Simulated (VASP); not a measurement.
# CoH (Fm-3m) in VASP: a series of runs

The runs below take CoH through relaxation of the atoms, single point, with r2SCAN, PBE.

Program: VASP 6.6.1. These are calculated values, not measurements. Logs are shortened: lines on timing, memory, paths and dates and some standing lists are left out, and cuts for length are marked.

### 1 Starting point

It takes space group Fm-3m (No. 225, cubic). The conventional cell has a = 3.686 Å, b = 3.686 Å, c = 3.686 Å, α = 90.00°, β = 90.00°, γ = 90.00°. Co (site symmetry m-3m) has 6 H at 1.84 Å as nearest neighbours. H (site symmetry m-3m) is surrounded by 6 Co at 1.84 Å.

The cell comes from a database or a generator and needn't be the stable form of this composition.

### 2 Relaxation of the atoms, r2SCAN, collinear spin, ferromagnetic start (atoms moved at random, drawn with an rms of 0.02 Å)

File INCAR:

```
SYSTEM = CoH
PREC = Accurate ; ENCUT = 520
EDIFF = 1E-6 ; ISMEAR = 0
SIGMA = 0.05 ; LREAL = .False.
LASPH = .True. ; NELM = 120
ALGO = Normal ; ISIF = 2
LWAVE = .False. ; LCHARG = .False.
ISPIN = 2 ; MAGMOM = 2 0
LORBIT = 11 ; LMAXMIX = 4
METAGGA = R2SCAN ; LMIXTAU = .True.
IBRION = 2 ; NSW = 40
EDIFFG = -0.02
```

File KPOINTS:

```
regular mesh
0
Gamma
  9 9 9
  0 0 0
```

File POSCAR:

```
CoH
1.0
    0.0000000000      1.8429617100      1.8429617100
    1.8429617100      0.0000000000      1.8429617100
    1.8429617100      1.8429617100      0.0000000000
Co H
1 1
Direct
   -0.0033430000      0.0040060000     -0.0098060000
    0.5004110000      0.4921570000      0.5063710000
```

Potentials or basis: VASP PAW PBE potentials, release 64 (Co, H).

On the command line:

```sh
$ cat potpaw_PBE.64/Co/POTCAR potpaw_PBE.64/H/POTCAR > POTCAR
$ mpirun -np 1 vasp_std > vasp.out
```

OUTCAR:

```text
SYSTEM = CoH
   PREC = Accurate
   ENCUT = 520
   EDIFF = 1E-6
   ISMEAR = 0
   LREAL = .False.
   LASPH = .True.
   NELM = 120
   ISIF = 2
   ISPIN = 2
   LORBIT = 11
   METAGGA = R2SCAN
   IBRION = 2
   NSW = 40
   EDIFFG = -0.02

 ion  position               nearest neighbor table
   1  0.997  0.004  0.990-   2 1.81   2 1.83   2 1.84   2 1.85   2 1.86   2 1.88
   2  0.500  0.492  0.506-   1 1.81   1 1.83   1 1.84   1 1.85   1 1.86   1 1.88

  LATTYP: Found a face centered cubic cell.
 ALAT       =     3.6859234200

  Lattice vectors:

 A1 = (   0.0000000000,   1.8429617100,   1.8429617100)
 A2 = (   1.8429617100,   0.0000000000,   1.8429617100)
 A3 = (   1.8429617100,   1.8429617100,   0.0000000000)

Analysis of symmetry for initial positions (statically):
=====================================================================
 Subroutine PRICEL returns:
 Original cell was already a primitive cell.

 Routine SETGRP: Setting up the symmetry group for a
 face centered cubic supercell.

 Subroutine GETGRP returns: Found  1 space group operations
 (whereof  1 operations were pure point group operations)
 out of a pool of 48 trial point group operations.

The static configuration has the point symmetry C_1 .

Analysis of symmetry for dynamics (positions and initial velocities):
=====================================================================
 Subroutine PRICEL returns:
 Original cell was already a primitive cell.

 Routine SETGRP: Setting up the symmetry group for a
 face centered cubic supercell.

 Subroutine GETGRP returns: Found  1 space group operations
 (whereof  1 operations were pure point group operations)
 out of a pool of 48 trial point group operations.

The dynamic configuration has the point symmetry C_1 .

Analysis of structural, dynamic, and magnetic symmetry:
=====================================================================
 Subroutine PRICEL returns:
 Original cell was already a primitive cell.

 Routine SETGRP: Setting up the symmetry group for a
 face centered cubic supercell.

 Subroutine GETGRP returns: Found  1 space group operations
 (whereof  1 operations were pure point group operations)
 out of a pool of 48 trial point group operations.

The overall configuration has the point symmetry C_1 .

 Subroutine INISYM returns: Found  1 space group operations
 (whereof  1 operations are pure point group operations),
 and found     1 'primitive' translations

----------------------------------------------------------------------------------------

                                     Primitive cell

  volume of cell :      12.5193

  direct lattice vectors                    reciprocal lattice vectors
     0.000000000  1.842961710  1.842961710    -0.271302435  0.271302435  0.271302435
     1.842961710  0.000000000  1.842961710     0.271302435 -0.271302435  0.271302435
     1.842961710  1.842961710  0.000000000     0.271302435  0.271302435 -0.271302435

  length of vectors
     2.606341445  2.606341445  2.606341445     0.469909602  0.469909602  0.469909602

  position of ions in fractional coordinates (direct lattice)
     0.996657000  0.004006000  0.990194000
     0.500411000  0.492157000  0.506371000

  ion indices of the primitive-cell ions
   primitive index   ion index
                 1           1
                 2           2

----------------------------------------------------------------------------------------

 KPOINTS: regular mesh

Automatic generation of k-mesh.
 Grid dimensions read from file:
 generate k-points for:    9    9    9

 Generating k-lattice:

  Cartesian coordinates                     Fractional coordinates (reciprocal lattice)
    -0.030144715  0.030144715  0.030144715     0.111111111  0.000000000  0.000000000
     0.030144715 -0.030144715  0.030144715     0.000000000  0.111111111  0.000000000
     0.030144715  0.030144715 -0.030144715     0.000000000  0.000000000  0.111111111

  Length of vectors
     0.052212178  0.052212178  0.052212178

  Shift w.r.t. Gamma in fractional coordinates (k-lattice)
     0.000000000  0.000000000  0.000000000

 Subroutine IBZKPT returns following result:
 ===========================================

 Found    365 irreducible k-points:

 Following reciprocal coordinates:
            Coordinates               Weight
  0.000000  0.000000  0.000000      1.000000
  0.111111  0.000000  0.000000      2.000000
  0.000000  0.111111  0.000000      2.000000
  0.000000  0.000000  0.111111      2.000000
  0.111111  0.111111  0.111111      2.000000
  0.222222  0.000000  0.000000      2.000000
[... 16 lines left out ...]
  0.111111  0.000000  0.222222      2.000000
  0.111111  0.111111 -0.111111      2.000000
 [... further k-points ...]
   k-points           NKPTS =    365   k-points in BZ     NKDIM =    365   number of bands    NBANDS=     10
   number of dos      NEDOS =    301   number of ions     NIONS =      2
   total plane-waves  NPLWV =   8000
   dimension x,y,z NGX =    20 NGY =   20 NGZ =   20
   dimension x,y,z NGXF=    40 NGYF=   40 NGZF=   40
   ions per type =               1   1
   NGX,Y,Z   is equivalent  to a cutoff of  12.76, 12.76, 12.76 a.u.
   NGXF,Y,Z  is equivalent  to a cutoff of  25.51, 25.51, 25.51 a.u.
 SYSTEM =  CoH
   PREC   = accura    normal or accurate (medium, high low for compatibility)
   ISTART =      0    job   : 0-new  1-cont  2-samecut
   ICHARG =      2    charge: 1-file 2-atom 10-const
   ISPIN  =      2    spin polarized calculation?
   LNONCOLLINEAR =      F non collinear calculations
   LSORBIT =      F    spin-orbit coupling
   LASPH  =      T    aspherical Exc in radial PAW
   ENCUT  =  520.0 eV  38.22 Ry    6.18 a.u.   4.85  4.85  4.85*2*pi/ulx,y,z
   NELM   =    120;   NELMIN=  2; NELMDL= -5     # of ELM steps
   EDIFF  = 0.1E-05   stopping-criterion for ELM
   LREAL  =      F    real-space projection
   EDIFFG = -.2E-01   stopping-criterion for IOM
   NSW    =     40    number of steps for IOM
   IBRION =      2    ionic relax: 0-MD 1-quasi-New 2-CG
   NFREE  =      1    steps in history (QN), initial steepest desc. (CG)
   ISIF   =      2    stress and relaxation
   ISYM   =      2    0-nonsym 1-usesym 2-fastsym
[... 11 lines left out ...]
     AMIX     =   0.40;   BMIX     =  1.00
     AMIX_MAG =   1.60;   BMIX_MAG =  1.00
  volume/ion in A,a.u.               =       6.26        42.24
  Fermi-wavevector in a.u.,A,eV,Ry     =   1.518968  2.870433 31.392214  2.307263
  Thomas-Fermi vector in A             =   2.628017
   LORBIT       =     11    0 simple, 1 ext, 2 COOP (PROOUT), +10 PAW based schemes
   METAGGA = R2SCAN    functional components
   LHFCALC =     F    Hartree Fock is set to
   AEXX    =    0.0000 exact exchange contribution
   IVDW    =     0    specifies the selected vdW correction
   LEPSILON=     F    determine dielectric tensor
   LRPA    =     F    only Hartree local field effects (RPA)
 conjugate gradient relaxation of ions
 spin polarized calculation
 Gauss-broadening in eV      SIGMA  =   0.05
  energy-cutoff  :      520.00
  volume of cell :       12.52
 maximum number of plane-waves:       347
   NGX =  9   NGY =  9   NGZ =  9

--------------------------------------- Ionic step        1  -------------------------------------------

 number of electron      10.0000000 magnetization       1.4140143

 Free energy of the ion-electron system (eV)
  ---------------------------------------------------
  ext. energy  EPLUGINS =         0.00000000
  ---------------------------------------------------
  free energy    TOTEN  =       -16.52603369 eV

  energy without entropy =      -16.52532075  energy(sigma->0) =      -16.52567722

------------------------ aborting loop because EDIFF is reached ----------------------------------------

  FORCE on cell =-STRESS in cart. coord.  units (eV):
  Direction    XX          YY          ZZ          XY          YZ          ZX
  --------------------------------------------------------------------------------------
  -------------------------------------------------------------------------------------
  Total       -0.0089611      0.0087116     -0.0065868     -0.0004579      0.0005338      0.0000324
  in kB       -1.1468136      1.1148832     -0.8429566     -0.0585993      0.0683102      0.0041458
  external PRESSURE =      -0.2916290 kB  Pullay stress =       0.0000000 kB
[... 129 lines left out ...]
  energy  without entropy=      -16.5261461339  energy(sigma->0) =      -16.52650275

--------------------------------------- Ionic step        5  -------------------------------------------

 number of electron       9.9999996 magnetization       1.4139007

 Free energy of the ion-electron system (eV)
  ---------------------------------------------------
  ext. energy  EPLUGINS =         0.00000000
  ---------------------------------------------------
  free energy    TOTEN  =       -16.52740518 eV

  energy without entropy =      -16.52669067  energy(sigma->0) =      -16.52704793

 E-fermi :  10.4370     XC(G=0): -14.5938

 val. band max:       10.3645465854   @ k =   0.3333   0.3333   0.2222
 cond. band min:      10.4622271933   @ k =   0.1111  -0.2222  -0.2222
 fundamental gap:      0.0976806079
 Fermi energy:        10.4370445542

 spin component 1

 k-point     1 :       0.0000    0.0000    0.0000
  band No.  band energies     occupation
      1      -2.8158      1.00000
      2       6.9226      1.00000
      3       6.9227      1.00000
      4       6.9227      1.00000
      5       8.2114      1.00000
      6       8.2114      1.00000
      7      25.7843      0.00000
      8      31.7854      0.00000
      9      32.2692      0.00000
     10      32.2692      0.00000
[... 287 lines left out ...]
 k-point    24 :       0.1111    0.1111   -0.1111
  band No.  band energies     occupation
      1      -1.3359      1.00000
      2       6.4545      1.00000
      3       7.1739      1.00000
      4       7.2574      1.00000
      5       7.8454      1.00000
      6       8.3642      1.00000
      7      21.0931      0.00000
      8      26.9387      0.00000
      9      28.7493      0.00000
     10      32.1901      0.00000

 [... further k-points ...]

 spin component 2

 k-point     1 :       0.0000    0.0000    0.0000
  band No.  band energies     occupation
      1      -3.1457      1.00000
      2       9.2544      1.00000
      3       9.2545      1.00000
      4       9.2546      1.00000
      5       9.7525      1.00000
      6       9.7525      1.00000
      7      25.9651      0.00000
      8      31.3039      0.00000
      9      32.4564      0.00000
     10      32.4565      0.00000
[... 328 lines left out ...]
  FREE ENERGIE OF THE ION-ELECTRON SYSTEM (eV)
  ---------------------------------------------------
  free  energy   TOTEN  =       -16.5274051842 eV

  energy  without entropy=      -16.5266906678  energy(sigma->0) =      -16.52704793

 reached required accuracy - stopping structural energy minimisation

 total charge

# of ion       s       p       d       tot
------------------------------------------
    1        0.415   0.577   7.402   8.395
    2        0.512   0.042   0.000   0.554
--------------------------------------------------
tot          0.928   0.619   7.402   8.949

 magnetization (x)

# of ion       s       p       d       tot
------------------------------------------
    1       -0.012  -0.034   1.531   1.485
    2        0.001  -0.006   0.000  -0.005
--------------------------------------------------
tot         -0.011  -0.040   1.531   1.480
```

Wall time 17 min (1 thread of AMD EPYC 7R13 (Zen 3), shared host); peak memory 0.16 GiB.

What came out:

* Free energy: -16.5274 eV
* Energy gained by relaxing: 0.7 meV/atom
* Ionic steps: 5
* Pressure after relaxing: -0.1 GPa
* Largest force after relaxing: 0.006 eV/Å
* Band gap on the k mesh: none (metal or under the smearing width)
* Net moment: 1.41 μB per cell
* Site moments: Co +1.49; H -0.01 μB
* Valence electrons inside the program's atomic spheres: Co 8.39; H 0.55

Forces in eV/Å, atoms in the order of the input:
```
Co   0.002  0.005 -0.003
H   -0.002 -0.005  0.003
```

The path:
| step | energy change (eV) | largest force (eV/Å) | pressure (GPa) |
| --- | --- | --- | --- |
| 1 | 0.0000 | 0.0685 | -0.03 |
| 2 | -0.0004 | 0.0561 | -0.06 |
| 3 | -0.0012 | 0.0211 | -0.12 |
| 4 | -0.0008 | 0.0472 | -0.12 |
| 5 | -0.0014 | 0.0063 | -0.14 |

Final structure:
```
CELL_PARAMETERS angstrom
0.00000 1.84296 1.84296
1.84296 0.00000 1.84296
1.84296 1.84296 0.00000
ATOMIC_POSITIONS crystal
Co 0.99853 0.99834 0.99789
H 0.49854 0.49783 0.49868
```

Caveat: the PAW data sets were made with another functional, which shifts forces and pressure a little.

### 3 Single point, PBE, collinear spin, ferromagnetic start

File INCAR:

```
PREC = Accurate
ENCUT = 520
EDIFF = 1E-6
ISMEAR = -1
SIGMA = 0.05
LREAL = F
LASPH = T
NELM = 100
ALGO = Fast
ISIF = 2
LWAVE = F
LCHARG = F
ISPIN = 2
MAGMOM = 3.5 0
LORBIT = 11
LMAXMIX = 4
GGA = PE
NBANDS = 16
```

File KPOINTS:

```
Automatic mesh
0
Gamma
  12 12 12
```

File POSCAR:

```
CoH
1.0
    0.0000000000      1.8429617100      1.8429617100
    1.8429617100      0.0000000000      1.8429617100
    1.8429617100      1.8429617100      0.0000000000
Co H
1 1
Direct
    0.0000000000      0.0000000000      0.0000000000
    0.5000000000      0.5000000000      0.5000000000
```

Potentials or basis: VASP PAW PBE potentials, release 64 (Co, H).

On the command line:

```sh
$ cat potpaw_PBE.64/Co/POTCAR potpaw_PBE.64/H/POTCAR > POTCAR
$ mpirun -np 1 vasp_std > vasp.out
```

Wall time 28 s (1 thread of Intel Xeon Platinum 8259CL at 2.50GHz (Skylake/Cascade Lake), shared host); peak memory 0.15 GiB.

It converged, with:

| Quantity | Value |
| --- | --- |
| Free energy | -10.3819 eV |
| Pressure | 2.4 GPa |
| Band gap on the k mesh | none (metal or under the smearing width) |
| Net moment | 1.16 μB per cell |
| Site moments | Co +1.20; H -0.01 μB |
| Valence electrons inside the program's atomic spheres | Co 8.37; H 0.55 |

Levels at points of the mesh, in eV from the Fermi level:
Spin up:
```tsv
k point	band 2	band 3	band 4	band 5	band 6	band 7	band 8	band 9	band 10	band 11
(0.00, 0.00, 0.00)	-2.66	-2.66	-2.66	-1.58	-1.58	14.78	20.65	21.16	21.16	21.16
(0.50, 0.00, 0.00)	-5.40	-2.82	-2.82	-0.90	-0.90	3.95	12.55	20.98	20.98	22.09
(0.50, 0.50, 0.00)	-4.39	-0.88	-0.72	-0.72	0.45	3.81	11.04	11.04	14.85	17.09
```
Spin down:
| k point | band 1 | band 2 | band 3 | band 4 | band 5 | band 6 | band 7 | band 8 |
| --- | --- | --- | --- | --- | --- | --- | --- | --- |
| (0.00, 0.00, 0.00) | -12.53 | -1.39 | -1.39 | -1.39 | -0.49 | -0.49 | 14.76 | 20.40 |
| (0.50, 0.00, 0.00) | -6.60 | -4.78 | -1.76 | -1.76 | 0.45 | 0.45 | 4.83 | 12.46 |
| (0.50, 0.50, 0.00) | -7.95 | -3.37 | 0.27 | 0.41 | 0.76 | 0.76 | 4.64 | 11.10 |

### 4 For comparison

An earlier run on the cell as given: functional PBE; potentials or basis VASP PAW PBE potentials, release 64 (Co, H); cutoff 520 eV; k mesh 12 × 12 × 12; occupations fermi-dirac, width 0.05 eV; collinear spin, ferromagnetic start; starting moments [2.0, 0.0] μB.

- Pressure: 2.3 GPa
- Band gap on the k mesh: none (metal or under the smearing width)
- Net moment: 1.16 μB per cell
- Site moments: Co +1.20; H -0.01 μB
- Valence electrons inside the program's atomic spheres: Co 8.37; H 0.55
